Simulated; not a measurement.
# BiPd (P6_3/mmc): a series of runs

The runs below take BiPd through relaxation of cell and atoms, with PBEsol.

Program: an electronic-structure code. These are calculated values, not measurements. Logs are shortened: lines on timing, memory, paths and dates and some standing lists are left out, and cuts for length are marked.

## Step 1: Starting point

Symmetry: P6_3/mmc, No. 194, hexagonal system. The conventional cell has a = 4.230 Å, b = 4.230 Å, c = 5.690 Å, α = 90.00°, β = 90.00°, γ = 120.00°. Around Bi (site symmetry -6m2) lie 6 Pd at 2.83 Å. Around Pd (site symmetry -3m) lie 6 Bi at 2.83 Å and 2 Pd at 2.85 Å.

Measurements of this composition are mostly on another form, of space group No. 4.

## Step 2: Relaxation of cell and atoms, PBEsol

The input, input.yaml:

```yaml
crystal:
  lattice:
    - [4.23, 0.0, 0.0]
    - [-2.115, 3.663287458, 0.0]
    - [0.0, 0.0, 5.69]
  atoms:
    - { symbol: Bi, position: [0.6666666667, 0.3333333333, 0.75] }
    - { symbol: Bi, position: [0.3333333333, 0.6666666667, 0.25] }
    - { symbol: Pd, position: [0.0, 0.0, 0.5] }
    - { symbol: Pd, position: [0.0, 0.0, 0.0] }
hamiltonian:
  xc: pbesol
  pseudopotentials: { kind: paw }
kpoints:
  mp_grid: { grid: [7, 7, 5] }
scf:
  occupations: { method: fermi_dirac, width: 0.05 }
output:
  forces: true
  stress: true
  eigenvalues: true
  write_density: true
  write_potential: true
  elf: true
  volumetric_format: npy
relax:
  f_tol: 0.01
  max_steps: 40
  cell: { stress_tol: 0.05 }
```

Potentials or basis: built-in PAW.

On the command line:

```
$ dft run input.yaml --threads 2 --pin off --max-ram 5632MiB --backend cpu --events-out ev --progress --plain --runs-dir out
```

Standard output:

```text
Warning: RAYON_NUM_THREADS=2 ignored (pool sized by the plan → 2); use --threads N
Engine: dft, x86_64-unknown-linux-gnu
Pseudopotentials: kind: paw
Pseudopotential: Bi, paw, valence charge 15, recommended cutoff 420 eV (normal), Bi.paw
Pseudopotential: Pd, paw, valence charge 18, recommended cutoff 420 eV (normal), Pd.paw
Functional definition: PBEsol
  exchange = pbesol_x
  correlation = pbesol_c
Crystal: 4 atoms, lattice volume = 88.171 Å³
Basis set: ecut = 420 eV, 1705 PW (Γ), exchange–correlation on 60×60×80 points (8 copies of the dense FFT grid, shifted against one another)
Bands: 40, of which v1, the nominal top of the filled ones, is band 33 counted from 1 (32 counted from 0)
Symmetry: 24 space group operations
Space group: P63/mmc (ITA 194), of the structure as read, at distance tolerance 4.5e-5 Å
k-points: 24 of 245
Non-local potential: Bi, projectors of the file, l = 0: 2, l = 1: 2, l = 2: 2, l = 3: 2
Non-local potential: Pd, projectors of the file, l = 0: 2, l = 1: 2, l = 2: 2, l = 3: 1
PAW form: soft (Blöchl's): semilocal exchange-correlation on the pseudo side does not see the compensation charge
PAW frozen core: Bi, regenerated for the run's functional, and the local potential with it (the file was generated under x = pbe(κ = 0.804, μ = 0.2195149727645171), c = pbe(β = 0.06672455060314922))
PAW frozen core: Pd, regenerated for the run's functional, and the local potential with it (the file was generated under x = pbe(κ = 0.804, μ = 0.2195149727645171), c = pbe(β = 0.06672455060314922))
PAW one-centre angular grid: Bi, 590 points (default); XC on 64 Gauss nodes
PAW one-centre angular grid: Pd, 590 points (default); XC on 64 Gauss nodes
Initial density: superposition of atomic densities (neutral atoms: chi_scale 0, normalization atom), corrected by the library's trained network
Initial wavefunctions: pseudopotential atomic-orbital guess
Functional: x = pbesol(κ = 0.804, μ = 0.12345679012345678), c = pbesol(β = 0.046)
SCF iter   1: F=—  HF=-38298.617627 eV  |F-HF|=—  |Δ(HF+E_count)|=         —  Δρ=7.59e-3  dr2=5.78e-2  ethr=1.77e-3  ⟨swp⟩=6.6  Hψ=3874  notcnv=0
preconditioner: auto → LDOS  [metal: Δε(μ)=0.053 eV  Ē_g=15.849 eV  σ=0.050 eV  W_gap=0.25  n_scr=22 (ndim 8)  ℏωp=28.0 eV  f_vac=0.015  D(μ)=1.97/eV (n_scr^D=8)  β→1.0]
SCF iter   2: F=—  HF=-38298.614778 eV  |F-HF|=—  |Δ(HF+E_count)|=   2.85e-3  Δρ=6.15e-3  dr2=2.91e-2  ethr=8.76e-5  ⟨swp⟩=2.0  Hψ=2023  notcnv=0  defer=41
SCF iter   3: F=—  HF=-38298.607661 eV  |F-HF|=—  |Δ(HF+E_count)|=   7.12e-3  Δρ=5.58e-4  dr2=2.89e-4  ethr=4.41e-5  ⟨swp⟩=2.0  Hψ=1729  notcnv=0  defer=41
SCF iter   4: F=—  HF=-38298.607632 eV  |F-HF|=—  |Δ(HF+E_count)|=   2.86e-5  Δρ=5.57e-5  dr2=2.39e-6  ethr=4.37e-7  ⟨swp⟩=2.1  Hψ=1241  notcnv=0  defer=41
[... 52 lines left out ...]
SCF converged after 6 iterations
Free energy (F): -38298.615085 eV
Harris-Foulkes:  -38298.615085 eV  (|F-HF|=7.28e-12)
Internal energy: -38298.601514 eV  (E = F + TS)
E sigma→0 (E₀):  -38298.608300 eV
Entropy (-TS):   -0.013570 eV (-3.393 meV/atom)
Fermi energy:    14.824628 eV
--- Per-component energies (eV) ---
  E_band       = -539.020213
  E_kinetic    = 1638.395948
  E_local      = -7464.231624  (includes V_loc(G=0)·N_el)
  E_nonlocal   = 1564.737916
  E_hartree    = 2836.961025
  E_xc         = -636.613129
  E_vxc        = -711.856983  (∫ρ·V_xc dr)
  E_paw        = -28392.933972  (= ΣΔE_a)
  E_vpaw       = -1239.986908  (= ΣTr[D̂ρ^β])
  E_aug_tail   = -0.000492  (compensation charges beyond the density's cutoff)
  E_ewald      = -7845.701739
  E_core_change = 0.784553  (= ΣΔE_core)
  E_smearing   = -0.013570  (= −TS)
  E_closure    = 0.000000  (closes the sum)
  Σ components = -38298.615085   (vs F -38298.615085, Δ=0.00e0)
--- Forces (eV/Å), atoms counted from 1 ---
  atom   1  Bi    -0.00000000     0.00000000     0.00000000
  atom   2  Bi     0.00000000    -0.00000000    -0.00000000
  atom   3  Pd     0.00000000    -0.00000000     0.00000000
  atom   4  Pd     0.00000000    -0.00000000     0.00000000
  max |Σ_I F_I| component: 2.31e-18 eV/Å
--- Stress (GPa, compression-positive) ---
        0.031958      -0.000000       0.000000
        0.000000       0.031958      -0.000000
        0.000000      -0.000000      -0.032093
  P = ⅓ Tr σ = 0.0106 GPa (0.106 kbar)
--- Band table (eV; the first three rows and the last of 24) ---
  k-point 0: bands = ["-69.5903", "-69.5756", "-35.4510", "-35.3719", "-35.3719", "-35.3540", "-35.3540", "-35.2659", "-7.9481", "-7.9481", "-7.9041", "-7.9041", "-7.9041", "-7.8958", "-7.8958", "-7.8846", "-7.8630", "-7.8630", "2.0222", "4.7669", "9.3300", "10.1129", "10.1129", "10.4782", "11.3851", "11.3851", "11.9973", "11.9973", "12.8874", "12.8874", "15.0263", "15.6552", "15.6552", "17.6530", "17.9030", "17.9030", "17.9880", "18.3826", "21.0739", "21.0739"]
  k-point 1: bands = ["-69.5889", "-69.5770", "-35.4335", "-35.3702", "-35.3702", "-35.3557", "-35.3557", "-35.2838", "-7.9439", "-7.9439", "-7.9082", "-7.9082", "-7.9020", "-7.8927", "-7.8927", "-7.8862", "-7.8663", "-7.8663", "2.1947", "4.3198", "9.9388", "10.2550", "10.2550", "10.6830", "11.4871", "11.4871", "11.7792", "11.7792", "12.6245", "12.6245", "14.5168", "16.0606", "16.0606", "16.3247", "17.8098", "17.8098", "18.2201", "19.6612", "21.0561", "21.0561"]
  k-point 2: bands = ["-69.5852", "-69.5807", "-35.3875", "-35.3657", "-35.3657", "-35.3602", "-35.3602", "-35.3303", "-7.9328", "-7.9328", "-7.9192", "-7.9192", "-7.8967", "-7.8906", "-7.8847", "-7.8847", "-7.8747", "-7.8747", "2.6961", "3.4642", "10.6579", "10.6579", "11.0172", "11.1411", "11.2353", "11.2353", "11.7702", "11.7702", "12.1744", "12.1744", "13.8789", "14.5962", "16.8360", "16.8360", "17.4755", "17.4755", "19.4273", "20.3438", "21.1700", "21.1700"]
  k-point 23: bands = ["-69.5852", "-69.5806", "-35.3873", "-35.3668", "-35.3664", "-35.3611", "-35.3609", "-35.3302", "-7.9303", "-7.9272", "-7.9246", "-7.8977", "-7.8963", "-7.8890", "-7.8827", "-7.8818", "-7.8634", "-7.8633", "3.8348", "3.9449", "9.7870", "9.9366", "10.4732", "11.0045", "11.1759", "11.6541", "11.7592", "12.0645", "12.0795", "12.2999", "12.6543", "12.8318", "13.3357", "13.6312", "17.8545", "18.8081", "21.0374", "21.2722", "21.8810", "22.2342"]
--- Relaxed structure (4 steps of the walk, 4 accepted, 1 SCFs on fresh bases) ---
  F+E_penalty+E_count = -38298.61508464 eV   max|allowed force component| = 5.089e-17 eV/Å   (the final SCF, on the basis selected at the relaxed cell)
  cell:  # Å, volume = 88.5070 Å³
    - [4.271210450326262, 0.0, 0.0]
    - [-2.135605225163131, 3.698976754892114, 0.0]
    - [0.0, 0.0, 5.602023968950898]
  atoms:
    - { symbol: Bi, position: [0.6666666666666666, 0.3333333333333333, 0.7499999999999999] }
    - { symbol: Bi, position: [0.3333333333333333, 0.6666666666666667, 0.25] }
    - { symbol: Pd, position: [-8.50520487427929e-35, 6.845548733214964e-35, 0.5] }
    - { symbol: Pd, position: [-8.979478402743973e-35, 6.845548733214964e-35, -5.839597009357349e-37] }
```

rho_z.tsv:

```text
# z_ang	rho[e/angstrom^3]
# format = dft-planar-average/11
# lattice	4.271210450	0.000000000	0.000000000
# lattice	-2.135605225	3.698976755	0.000000000
# lattice	0.000000000	0.000000000	5.602023969
# sites	4
# site	83	2.135605225	1.232992252	4.201517977
# site	83	-0.000000000	2.465984503	1.400505992
# site	46	-0.000000000	0.000000000	2.801011984
# site	46	-0.000000000	0.000000000	-0.000000000
0.000000	1.150403e0
0.140051	1.101645e0
0.280101	9.639388e-1
0.420152	7.698245e-1
0.560202	5.864901e-1
0.700253	4.938241e-1
[... 32 lines left out ...]
5.321923	9.639388e-1
5.461973	1.101645e0
```

v_z.tsv:

```text
# z_ang	v_es[eV]	v_tot[eV]
# format = dft-planar-average/11
# xc	pbesol
# density_cutoff_ev	1680
# datasets	Bi=:simpson_from_first_knot:soft:shift=-1419528	Pd=:simpson_from_first_knot:soft:shift=-946360
# lattice	4.271210450	0.000000000	0.000000000
# lattice	-2.135605225	3.698976755	0.000000000
# lattice	0.000000000	0.000000000	5.602023969
# sites	4
# site	83	2.135605225	1.232992252	4.201517977
# site	83	-0.000000000	2.465984503	1.400505992
# site	46	-0.000000000	0.000000000	2.801011984
# site	46	-0.000000000	0.000000000	-0.000000000
0.000000	7.440977e0	-4.129586e0
0.140051	7.657358e0	-3.881343e0
0.280101	8.181408e0	-3.276765e0
0.420152	8.709629e0	-2.640186e0
0.560202	8.930748e0	-2.315074e0
0.700253	8.578088e0	-2.582742e0
[... 32 lines left out ...]
5.321923	8.181408e0	-3.276765e0
5.461973	7.657358e0	-3.881343e0
```

Run time: 18 s. Hardware: 2 threads of Intel Xeon Platinum 8259CL at 2.50GHz (Skylake/Cascade Lake), shared host; peak memory 0.49 GiB.

Results:

```
Free energy                            : -38298.6151 eV
Relaxed volume                         : 22.13 Å³/atom
Relaxed cell                           : a = 4.271 Å, b = 4.271 Å, c = 5.602 Å, α = 90.00°, β = 90.00°, γ = 120.00°
Space group after relaxing (to 0.05 Å) : P6_3/mmc (No. 194)
Energy gained by relaxing              : 1.9 meV/atom
Ionic steps                            : 5
Pressure after relaxing                : 0.0 GPa
Band gap on the k mesh                 : none (metal or under the smearing width)
```

The path:
```
step  energy change (eV)  largest force (eV/Å)  volume (Å³)
   1              0.0000                0.0000        88.17
   2             -0.0055                0.0000        89.15
   3             -0.0058                0.0000        88.10
   4             -0.0073                0.0000        88.51
   5             -0.0074                0.0000        88.51
```

Final structure:
```yaml
crystal:
  lattice:
    - [4.27121, 0.00000, 0.00000]
    - [-2.13561, 3.69898, 0.00000]
    - [0.00000, 0.00000, 5.60202]
  atoms:
    - { symbol: Bi, position: [0.66667, 0.33333, 0.75000] }
    - { symbol: Bi, position: [0.33333, 0.66667, 0.25000] }
    - { symbol: Pd, position: [0.00000, 0.00000, 0.50000] }
    - { symbol: Pd, position: [0.00000, 0.00000, 0.00000] }
```

Caveat: the plane-wave basis is chosen anew once the cell has moved, so the energies of steps on either side of that aren't comparable; spin-orbit coupling is left out, which moves the levels of the heavy elements; the PAW data sets come from PBE, with cores solved anew for the run's functional, which leaves a small shift of forces and pressure. Zero-point motion and thermal expansion aren't in these numbers.

(Part 1 of 2 ends here.)
